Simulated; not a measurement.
## 17O fingerprints of the forms of Ba₄Ta₂O₉

The numbers come from a DFT calculation (r2SCAN, plane waves and PAW, scalar-relativistic, 500 eV cutoff). Q(17O) = -25.58 mb, I = 5/2. The cells come from the COD and the Materials Project (computed, not necessarily observed phases), with the atoms as given or relaxed (PBE, cell held). Calculated pressures reach 4 GPa in size and forces 0.5 eV/Å in them. Spin–orbit coupling is left out, which moves gradients at and beside heavy atoms (Ba, Ta) by some per cent and at some sites by far more.

Task: A calculated 17O parameter set reads: |C_Q| = 1.04 MHz, η = 0.49 (share 67 %); |C_Q| = 2.43 MHz, η = 0.51 (share 33 %). Which structure does it belong to?
A.
Ba4Ta2O9
Space group P-3c1 (No. 165); a = 6.2648, c = 15.9312 Å, γ = 120.00°.

```csv
site,Wyckoff,site symmetry,x,y,z
Ba1,4d,3..,0.3333,0.6667,0.5322
Ba2,4d,3..,0.3333,0.6667,0.7947
Ta,4c,3..,0.0000,0.0000,0.6525
O13,6f,.2.,0.0000,0.7649,0.2500
O14,12g,1,0.0363,0.7423,0.9025
```
B.
Ba4Ta2O9
Space group P6_3/m (No. 176); a = 6.1885, c = 16.1277 Å, γ = 120.00°.

```csv
site,Wyckoff,site symmetry,x,y,z
Ba1,2a,-6..,0.0000,0.0000,0.2500
Ba3,4f,3..,0.3333,0.6667,0.1311
Ba7,2b,-3..,0.0000,0.0000,0.0000
Ta,4f,3..,0.3333,0.6667,0.8427
O13,6h,m..,0.5856,0.0496,0.2500
O19,12i,1,0.7389,0.6383,0.1048
```

Result: A. Ba4Ta2O9 in P-3c1 gives |C_Q| = 1.04 MHz, η = 0.49 (share 67 %); |C_Q| = 2.43 MHz, η = 0.51 (share 33 %); there O has 1 Ta at 1.95 Å; also 3 Ba at 2.66–2.97 Å or 2 Ta at 2.14 Å, 2 Ba at 2.56 Å. Ba4Ta2O9 in P6_3/m gives |C_Q| = 0.728 MHz, η = 0.96 (share 67 %); |C_Q| = 1.90 MHz, η = 0.99 (share 33 %); there O has 1 Ta at 1.91 Å; also 3 Ba at 2.62–3.08 Å or 2 Ta at 2.16 Å, angle 87°; also 3 Ba at 2.73–2.83 Å.

Two timed runs behind this (inputs of 30 atoms) needed 2 min of wall time each, on one thread of Arm Neoverse V2 or Intel Xeon Platinum 8259CL (Skylake/Cascade Lake). Launch command of the longer: `dft run input.yaml --threads 1 --pin off --max-ram 3072MiB --backend cpu --events-out ev --progress --plain --runs-dir out`. The hosts were shared, and the program was a development build.
